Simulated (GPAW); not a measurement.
The system is SnTe.

```
CELL_PARAMETERS angstrom
0.00000 3.15085 3.15085
3.15085 0.00000 3.15085
3.15085 3.15085 0.00000
ATOMIC_POSITIONS crystal
Te 0.50000 0.50000 0.50000
Sn 0.00000 0.00000 0.00000
```

* Program: GPAW 26.7.0
* Task: relaxation of cell and atoms
* Functional: PBEsol
* Dispersion: D3(BJ)
* Potentials or basis: PAW data sets generated in the run's folder for this functional
* Cutoff: 600 eV
* Basis: pw
* k mesh: 7 × 7 × 7
* Occupations: fermi-dirac, width 0.05 eV
* Spin: no spin polarisation

At the start: pressure -2.6 GPa; volume 31.28 Å³/atom.

Task: How do energy, volume and symmetry change on relaxing?

Result: Over 4 steps the energy falls by 15.0 meV/atom and the volume is 29.55 Å³/atom (-5.5 %); space group Fm-3m (No. 225, to 0.05 Å).

Step by step:
| step | energy change (eV) | largest force (eV/Å) | pressure (GPa) | volume (Å³) |
| --- | --- | --- | --- | --- |
| 1 | 0.0000 | 0.0000 | -2.64 | 62.56 |
| 2 | -0.0103 | 0.0000 | -2.19 | 61.88 |
| 3 | -0.0299 | 0.0000 | 0.20 | 58.86 |
| 4 | -0.0300 | 0.0000 | -0.01 | 59.09 |

Final structure:
```
CELL_PARAMETERS angstrom
0.00000 3.09147 3.09147
3.09147 0.00000 3.09147
3.09147 3.09147 0.00000
ATOMIC_POSITIONS crystal
Te 0.50000 0.50000 0.50000
Sn 0.00000 0.00000 0.00000
```

Caveat: the real-space grid changes only in steps as the cell moves.

Timing: the PBEsol+D3(BJ) cell relaxation behind this (2 atoms in its input) needed 89 s on one thread of Intel Xeon Platinum 8375C (Ice Lake). The host was shared, so the time is rough.
